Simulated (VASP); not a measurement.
Crystal: MoPd.

```xyz
2
Lattice="1.3877 0.8012 4.6448 -1.3877 0.8012 4.6448 0.0000 -1.6023 4.6448" Properties=species:S:1:pos:R:3 pbc="T T T"
Pd    0.0000    0.0000    6.9672
Mo    0.0000    0.0000    0.0000
```

The cell comes from a database or a generator and needn't be the stable form of this composition.

* Program: VASP 6.6.1
* Task: relaxation of cell and atoms
* Functional: PBEsol
* Potentials or basis: VASP PAW PBE potentials, release 64 (Pd, Mo_sv)
* Cutoff: 600 eV
* k mesh: 10 × 10 × 10
* Occupations: fermi-dirac, width 0.05 eV
* Spin: no spin polarisation

At the start: pressure -10.3 GPa; volume 15.49 Å³/atom.

**Question.** Where does the relaxation end?

**Answer.** Over 4 steps the energy falls by 23.4 meV/atom and the volume is 14.80 Å³/atom (-4.5 %); space group R-3m (No. 166, to 0.05 Å).

Step by step:
```
step  energy change (eV)  largest force (eV/Å)  pressure (GPa)  volume (Å³)
   1              0.0000                0.0000          -10.28        30.98
   2              0.2144                0.0000           32.25        26.74
   3             -0.0467                0.0000           -0.42        29.64
   4             -0.0467                0.0000           -0.06        29.60
```

Final structure:
```
CELL_PARAMETERS angstrom
1.36647 0.78893 4.57610
-1.36647 0.78893 4.57610
0.00000 -1.57786 4.57610
ATOMIC_POSITIONS crystal
Pd 0.50000 0.50000 0.50000
Mo 0.00000 0.00000 0.00000
```

Caveat: the PAW data sets were made with another functional, which shifts forces and pressure a little.

Time and hardware: the PBEsol cell relaxation behind this (2 atoms in its input) needed 2.5 min (wall time) on one MPI rank of Intel Xeon 6975P-C (Granite Rapids). Launch command: `mpirun -np 1 vasp_std > vasp.out`. The host was shared with other jobs, which can slow a run.
